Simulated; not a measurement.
Single points with PBE, PAW, spin-restricted, at the geometries given.

**Question.** Rank them by formation energy per atom at these unrelaxed geometries, against the elements' usual phases, most negative first.
A.
ThCl4 (420 eV, 5×5×5 mesh on the cell that ran, as a rule the primitive one, methfessel-paxton 0.2718 eV)
Space group I4_1/amd:1 (No. 141). a = 8.682 Å, b = 8.682 Å, c = 7.741 Å, α = 90.00°, β = 90.00°, γ = 90.00°
| atom | site | symmetry | x | y | z |
| --- | --- | --- | --- | --- | --- |
| Th | 4a | -4m2 | 0.5000 | 0.5000 | 0.5000 |
| Cl | 16h | .m. | 0.5000 | 0.8110 | 0.4210 |
B.
Li2Se (420 eV, 7×7×7 mesh on the cell that ran, as a rule the primitive one, fermi-dirac 0.0584 eV)
Space group Fm-3m (No. 225). a = 5.993 Å, b = 5.993 Å, c = 5.993 Å, α = 90.00°, β = 90.00°, γ = 90.00°
```tsv
atom	site	symmetry	x	y	z
Li	8c	-43m	0.2500	0.7500	0.7500
Se	4a	m-3m	0.0000	0.0000	0.0000
```
C.
Cs2PtI6 (420 eV, 5×5×5 mesh on the cell that ran, as a rule the primitive one, fermi-dirac 0.1 eV)
```cif
data_structure
_symmetry_space_group_name_H-M 'Fm-3m'
_symmetry_Int_Tables_number 225
_cell_length_a 11.3730
_cell_length_b 11.3730
_cell_length_c 11.3730
_cell_angle_alpha 90.000
_cell_angle_beta 90.000
_cell_angle_gamma 90.000
_cell_volume 1471.03
loop_
_atom_site_label
_atom_site_type_symbol
_atom_site_symmetry_multiplicity
_atom_site_Wyckoff_symbol
_atom_site_fract_x
_atom_site_fract_y
_atom_site_fract_z
_atom_site_occupancy
Cs1 Cs 8 c 0.25000 0.75000 0.75000 1
I1 I 24 e 0.50000 0.00000 0.73920 1
Pt1 Pt 4 a 0.00000 0.00000 0.00000 1
```

**Answer.** A (-2.19 eV), B (-1.27 eV), C (-0.82 eV).

Origins: ThCl4, a known structure type with other elements, at an estimated volume; Cs2PtI6, a known structure type with other elements, at an estimated volume; Li2Se, a database entry at a rescaled volume. Caveats for one or more cells: no spin-orbit coupling, which can shift this gap by tenths of an eV; wide smearing.

Cost: 3 timed runs behind this (inputs of 3 to 10 atoms) needed 21 to 91 s of wall time each, on one thread (processor not recorded). The program was a development build.
